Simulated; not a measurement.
BiF₃: reading a single point

```
Bi F
1.0
     0.00000    2.90673    2.90673
     2.90673    0.00000    2.90673
     2.90673    2.90673    0.00000
Bi F
1 3
Direct
  0.00000 0.00000 0.00000
  0.50000 0.50000 0.50000
  0.25000 0.25000 0.25000
  0.75000 0.75000 0.75000
```

Method: PBEsol, no spin polarisation; PAW, plane waves to 420 eV, 8×8×8 Γ-centred mesh, fermi-dirac occupations (width 0.0416 eV), atoms fixed.

Task: Which orbitals make up the band edges?

Result: Within 0.7 eV of the edges, the states project mainly on F p (97 %) below the gap and on Bi p (73 %) and F p (15 %) above it.

Task: What is the formation energy?

Result: -2.20 eV an atom against the elements' usual phases (free molecules for gases, crystals otherwise, with no correction for O₂ or N₂), so it is bound against them; other compounds may still compete. Relaxing would lower it.

Task: What do density and ELF say about some of the short contacts?

Result: Bi–F at 2.52 Å: least valence density 0.26 e/Å³ and ELF 0.13 there, a closed-shell (ionic or weak) contact. F–F at 2.52 Å: least valence density 0.13 e/Å³ and ELF 0.04 there, a closed-shell (ionic or weak) contact. These are pseudo-fields; inside the PAW spheres they differ from the all-electron ones.

Task: Metal or insulator? Give the gap.

Result: The gap is 3.79 eV, indirect (the least direct gap found is 4.02 eV). A semilocal functional usually gives too small a gap.

Origin: a database entry at a rescaled volume. Caveats: no spin-orbit coupling, which can shift this gap by tenths of an eV.

Run time: the run behind this (4 atoms in its input) needed 18 s (wall time) on one thread (processor not recorded). The program was a development build.
